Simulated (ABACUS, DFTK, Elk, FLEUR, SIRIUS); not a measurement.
## Fitting the PBEsol energy curve of KF

It takes space group Fm-3m (No. 225, cubic). Conventional cell: a = 5.344 Å, b = 5.344 Å, c = 5.344 Å, α = 90.00°, β = 90.00°, γ = 90.00°. K (site symmetry m-3m) has 6 F at 2.67 Å as nearest neighbours. Around F (site symmetry m-3m) lie 6 K at 2.67 Å.

The cell was scaled at fixed shape and fractions and run with SIRIUS, PseudoDojo 0.4.1 PBEsol standard (scalar relativistic), cutoff 1152 eV; PBEsol, k mesh 9 × 9 × 9 on the cell of 2 atoms, fermi-dirac occupations of 0.05 eV, no spin polarisation, no spin-orbit coupling. Energies are those that the program minimises, any entropy of the smearing included.

| V (Å³/atom) | energy over the lowest row (meV/atom) |
| --- | --- |
| 17.9293 | 2.952 |
| 18.3108 | 0.576 |
| 18.6923 | 0.000 |
| 19.0738 | 1.015 |
| 19.4552 | 3.438 |
| 19.8367 | ? |
| 20.2182 | 11.882 |

Q: Fit the third-order Birch-Murnaghan form, give V0, B0 and B′, and predict the energy left open.

A: With y = (V0/V)^(2/3), E = E0 + (9 V0 B0/16) [(y - 1)³ B′ + (y - 1)² (6 - 4y)]. Least squares through the rows shown give V0 = 18.6325 Å³/atom, E0 = -0.020 meV, B0 = 33.24 GPa (1 eV/Å³ = 160.218 GPa) and B′ = 4.96, with a largest miss of 0.001 meV. At V = 19.8367 the form with these constants gives 7.109 meV; the run gave 7.109 meV an atom. Other set-ups at this level, from all their volumes (Å³/atom, GPa): ABACUS, PseudoDojo NC SR 0.4.1 PBEsol standard, plane waves: V0 18.631, B0 33.27; DFTK, PseudoDojo SR PBEsol 0.4.1 standard (PBEsol): V0 18.634, B0 33.26; Elk, all-electron APW+lo, large basis: V0 18.681, B0 33.12; FLEUR, all-electron, FLAPW: V0 18.675, B0 33.14.

Wall time with 2 atoms in the input: PBEsol single point in Elk, 3.1 min on 4 threads. The times give a sense of scale. The hosts were shared, so the times are rough.
